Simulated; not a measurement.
**Settings compared: PI$_{2}$**

Launch command:

```bash
dft run input.yaml --threads 1 --pin off --max-ram 2560MiB --backend cpu --events-out ev --progress --plain --runs-dir out
```

Input:

```yaml
crystal:
  lattice:
    - [4.504924, 0.0, 0.0]
    - [1.017026, 7.040274, 0.0]
    - [2.063429, 0.906741, 7.067651]
  atoms:
    - { symbol: P, position: [0.607, 0.1395, 0.9628] }
    - { symbol: P, position: [0.393, 0.8605, 0.0372] }
    - { symbol: I, position: [0.44239, 0.22834, 0.66245] }
    - { symbol: I, position: [0.55761, 0.77166, 0.33755] }
    - { symbol: I, position: [0.18239, 0.3085, 0.19424] }
    - { symbol: I, position: [0.81761, 0.6915, 0.80576] }
kpoints:
  mp_grid: { grid: [4, 3, 3], shift: [0.0, 0.0, 0.0] }
magnetization:
  spin_polarized: false
scf:
  occupations: { method: fermi_dirac }
hamiltonian:
  pseudopotentials: { kind: paw }
  xc: pbe
basis:
  ecutwfc: 420
output:
  forces: true
  stress: true
  eigenvalues: true
```

Origin of the cell: a database entry, scaled a little.

The smearing width isn't typed, so it takes its default of 0.1 eV.

Output of this run (shortened):

```
SCF iter   1: F=—  HF=-31563.299559 eV  Δρ=1.54e-3  dr2=9.44e-3
SCF iter   2: F=—  HF=-31563.298270 eV  Δρ=7.86e-4  dr2=2.24e-3
SCF iter   3: F=—  HF=-31563.298278 eV  Δρ=4.72e-4  dr2=4.75e-4
SCF iter   4: F=—  HF=-31563.298578 eV  Δρ=1.33e-4  dr2=8.67e-5
SCF iter   5: F=—  HF=-31563.298559 eV  Δρ=4.42e-5  dr2=9.66e-6
SCF iter   6: F=—  HF=-31563.298562 eV  Δρ=1.20e-5  dr2=6.22e-7
SCF iter   7: F=-31563.298562 eV  HF=-31563.298562 eV  Δρ=3.31e-6  dr2=3.79e-8
SCF 1 converged in 7 iterations: F = -31563.298562 eV  dr2 = 3.79e-8
SCF converged after 7 iterations
Free energy (F): -31563.298562 eV
Harris-Foulkes:  -31563.298562 eV  (|F-HF|=3.99e-8)
Internal energy: -31563.298430 eV  (E = F + TS)
E sigma→0 (E₀):  -31563.298496 eV
Entropy (-TS):   -0.000132 eV (-0.022 meV/atom)
Fermi energy:    5.406393 eV
--- Per-component energies (eV) ---
  E_band       = -1621.118094
  E_kinetic    = 889.704800
  E_local      = -8663.251735  (includes V_loc(G=0)·N_el)
  E_nonlocal   = -297.205489
  E_hartree    = 4378.236253
  E_xc         = -631.207639
  E_vxc        = -630.371934  (∫ρ·V_xc dr)
  E_paw        = -20400.890740  (= ΣΔE_a)
  E_vpaw       = -1676.459937  (= ΣTr[D̂ρ^β])
  E_aug_tail   = -0.000019  (compensation charges beyond the density's cutoff)
  E_ewald      = -6838.683861
  E_smearing   = -0.000132  (= −TS)
  Σ components = -31563.298562   (vs F -31563.298562, Δ=0.00e0)
--- Forces (eV/Å), atoms counted from 1 ---
  atom   1  P     -0.045738    -0.013184     0.001318
  atom   2  P      0.045738     0.013184    -0.001318
  atom   3  I      0.003122    -0.022330     0.008142
  atom   4  I     -0.003122     0.022330    -0.008142
  atom   5  I      0.017088    -0.048869     0.017967
  atom   6  I     -0.017088     0.048869    -0.017967
  max |Σ_I F_I| component: 0.00e0 eV/Å
--- Stress (GPa, compression-positive) ---
        0.904098       0.085313      -0.064957
        0.085313       0.803780      -0.005499
       -0.064957      -0.005500       0.671673
  P = ⅓ Tr σ = 0.7932 GPa (7.932 kbar)
```

The same input was run again with these changes:

1. `crystal.symmetry` default → { detect: false }; `basis.ecutwfc` 420 → "500 eV"
2. `basis.xc_grid` default → 1; `scf.convergence.dr2_threshold` default → 1.0e-09; `scf.occupations.method` fermi_dirac → tetrahedron_uncorrected
3. `crystal.symmetry` default → { detect: false }; `scf.eigensolver.kind` default → davidson; `basis.precision` default → f64
4. `scf.initial_density.chi_scale` default → 0.3; `hamiltonian.dispersion` default → d3bj; `scf.algorithm` default → density_mixing

```csv
run,end,SCF iterations,P (GPa),max force component (eV/Å),moment (μB),ΔE(σ→0) (meV/atom)
base,converged,7,0.79,0.049,–,0
1,converged,7,0.79,0.049,–,-0.63
2,converged,9,0.79,0.049,–,-0.01
3,converged,6,0.79,0.049,–,0.00
4,converged,9,-0.54,0.039,–,–
```

Energies are compared only where functional, datasets, charge and starting cell are the same.

Caveats of the base run: no spin-orbit coupling, though heavy elements are present.

The base run ran for 13 s on 1 thread of Arm Neoverse V1 (shared host), peak memory 0.47 GiB, from the program's own first density.
